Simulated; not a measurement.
The calculation used DFT PBE, scalar-relativistic, plane waves, PAW. All cells share a 420 eV cutoff and Γ-centred k meshes spaced at most about 0.3 Å⁻¹ (about 0.25 or finer for metals, 2π included). Spin is collinear in cells that carry moments; the others ran without spin or lost their moments.

Temperature and zero-point effects are left out.

Problem. Order these relaxed structures of MoSe2 by energy, lowest first, with the energy over the lowest of them.
A.
(no moments)
```xyz
3
Lattice="1.6605 0.9587 7.5012 -1.6605 0.9587 7.5012 0.0000 -1.9174 7.5012" Properties=species:S:1:pos:R:3 pbc="T T T"
Mo    0.0000    0.0000    7.4987
Se    0.0000    0.0000   13.3314
Se    0.0000    0.0000   16.6685
```

B.
(parallel moments up to 1.4 μB)
```xyz
3
Lattice="0.0000 3.1382 3.1382 3.1382 0.0000 3.1382 3.1382 3.1382 0.0000" Properties=species:S:1:pos:R:3 pbc="T T T"
Mo    0.0000    0.0000    0.0000
Se    4.7073    4.7073    4.7073
Se    1.5691    1.5691    1.5691
```

Solution. A (0 meV/atom), B (628 meV/atom). Forms: A 3R molybdenite type, R3m; B fluorite type, Fm-3m. Counting Se atoms around Mo (those within 1.25 times the shortest such distance or 1.15 times the sum of covalent radii): A has Mo 6; B has Mo 8. Origin: A, reached from a Materials Project cell; B, invented. The lowest form computed isn't among them: it has the 2H molybdenite type, space group P6_3/mmc (No. 194), 23.6 Å³/atom, is reached from a Materials Project cell and lies under 1 meV/atom below the best shown.

No dispersion correction is applied, so the spacing and binding between layers, chains or molecules are poorly described (R3m), and this can change margins and order among such cells. Another magnetic order may lie lower. Cells relaxed within their symmetry can be saddle points. Some structure types and database cells were kept out of the candidates from the start, so a known form may be missing.
